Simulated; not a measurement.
Where the states of ZrGeSe lie

Space group P4/nmm:1 (No. 129). a = 3.706 Å, b = 3.706 Å, c = 8.271 Å, α = 90.00°, β = 90.00°, γ = 90.00°
```csv
atom,site,symmetry,x,y,z
Zr,2c,4mm,0.0000,0.5000,0.2630
Ge,2a,-4m2,0.0000,0.0000,0.0000
Se,2c,4mm,0.0000,0.5000,0.6200
```

The runs use the primitive cell with vectors (3.706, 0.000, 0.000), (0.000, 3.706, 0.000), (0.000, 0.000, 8.271) Å, to which the k mesh refers.

The cell is COD entry 1527644, as deposited and not checked against the literature; nothing was relaxed.

These are results of DFT, PBE, all-electron LAPW, scalar-relativistic, not measurements.

Settings: a Γ-centred 6×6×3 k mesh, Fermi–Dirac smearing of 0.01 eV, basis error target 0.5 meV/atom, no spin polarisation; the mesh is coarse along some axis.

**Question.** Which of the resolved shells contributes most within 0.3 eV of the Fermi level?

**Answer.** Zr 4d, with 62 % of all states there; Ge 4p follows with 13 %.

**Question.** Where is the centre of the filled Zr 4d states between -14 eV and the top of the filled states?

**Answer.** -3.67 eV from the Fermi level.

**Question.** Tabulate the density of states.

**Answer.** States per eV and cell, averaged over 0.6 eV, from -11.8 to 5.4 eV, with energies (bin centres) from the Fermi level; empty bins are left out. The partial columns, the largest 5 alone, are projections on Löwdin-orthogonalised atomic shells (those that the program's projection atoms carry: the occupied ones and, for some elements, an empty d or f shell; other empty shells have no column), summed over atoms of an element. Weights on diffuse s and p shells depend on that basis and aren't pure angular character.
```
E (eV)  total  Zr 4d  Se 4p  Ge 4p  Ge 4s  Zr 5s
 -11.6   0.66   0.04   0.01   0.08   0.44   0.05
 -11.0   0.72   0.05   0.01   0.15   0.42   0.04
 -10.4   0.65   0.05   0.01   0.17   0.36   0.03
  -9.8   0.70   0.06   0.01   0.19   0.38   0.03
  -9.2   0.70   0.07   0.01   0.19   0.39   0.02
  -8.6   0.90   0.10   0.01   0.21   0.54   0.02
  -8.0   0.78   0.10   0.01   0.17   0.47   0.01
  -7.4   0.56   0.08   0.01   0.15   0.30   0.01
  -6.8   0.34   0.05   0.02   0.10   0.16   0.00
  -6.2   2.10   0.34   1.24   0.20   0.14   0.12
  -5.6   3.75   0.58   2.22   0.41   0.22   0.20
  -5.0   1.94   0.30   1.01   0.39   0.10   0.07
  -4.4   3.08   0.62   1.49   0.63   0.11   0.13
  -3.8   4.63   1.00   2.75   0.58   0.05   0.12
  -3.2   5.22   1.24   2.79   0.96   0.07   0.03
  -2.6   3.16   0.92   1.05   1.03   0.06   0.02
  -2.0   4.51   1.73   0.83   1.73   0.07   0.04
  -1.4   3.37   1.40   0.75   1.05   0.06   0.02
  -0.8   1.59   0.68   0.31   0.48   0.05   0.01
  -0.2   0.67   0.32   0.11   0.17   0.04   0.01
   0.4   1.39   1.05   0.09   0.11   0.05   0.02
   1.0   3.52   2.53   0.33   0.28   0.11   0.03
   1.6   5.35   3.84   0.36   0.40   0.25   0.09
   2.2   7.54   5.10   0.55   0.67   0.55   0.14
   2.8   4.42   2.88   0.50   0.50   0.15   0.09
   3.4   4.39   2.49   0.88   0.53   0.15   0.09
   4.0   3.09   1.55   0.59   0.55   0.09   0.09
   4.6   4.01   0.99   0.39   0.98   0.08   0.80
   5.2   3.20   0.62   0.25   1.02   0.11   0.46
```

The run behind this (6 atoms in its input) took 88 s on 2 threads (processor not recorded). The program was a development build.
